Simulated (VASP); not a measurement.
YHg:

```xyz
2
Lattice="3.7274 0.0000 0.0000 0.0000 3.7274 0.0000 0.0000 0.0000 3.7274" Properties=species:S:1:pos:R:3 pbc="T T T"
Y     1.8637    1.8637    1.8637
Hg    0.0000    0.0000    0.0000
```

| Quantity | Value |
| --- | --- |
| Program | VASP 6.6.1 |
| Task | relaxation of cell and atoms |
| Functional | PBE |
| Dispersion | D3(BJ) |
| Potentials or basis | VASP PAW PBE potentials, release 64 (Y_sv, Hg) |
| Cutoff | 600 eV |
| k mesh | 12 × 12 × 12 |
| Occupations | gaussian, width 0.1 eV |
| Spin | no spin polarisation |

At the start: pressure -2.6 GPa; volume 25.89 Å³/atom.

Problem. How do energy, volume and symmetry change on relaxing?

Solution. Over 3 steps the energy falls by 8.4 meV/atom and the volume is 24.89 Å³/atom (-3.9 %); space group Pm-3m (No. 221, to 0.05 Å).

The path:
| step | energy change (eV) | largest force (eV/Å) | pressure (GPa) | volume (Å³) |
| --- | --- | --- | --- | --- |
| 1 | 0.0000 | 0.0000 | -2.60 | 51.79 |
| 2 | -0.0113 | 0.0000 | 1.67 | 48.70 |
| 3 | -0.0169 | 0.0000 | 0.00 | 49.79 |

Final structure:
```
Y Hg
1.0
     3.67875    0.00000    0.00000
     0.00000    3.67875    0.00000
     0.00000    0.00000    3.67875
Y Hg
1 1
Cartesian
  1.8394 1.8394 1.8394
  0.0000 0.0000 0.0000
```

Caveat: pairwise dispersion overbinds metals, which lowers pressure and volume.

Time and hardware: the PBE+D3(BJ) cell relaxation behind this (2 atoms in its input) needed 3.1 min on one MPI rank of Intel Xeon Platinum 8375C (Ice Lake). Launch command: `mpirun -np 1 vasp_std > vasp.out`. The host was shared with other jobs.
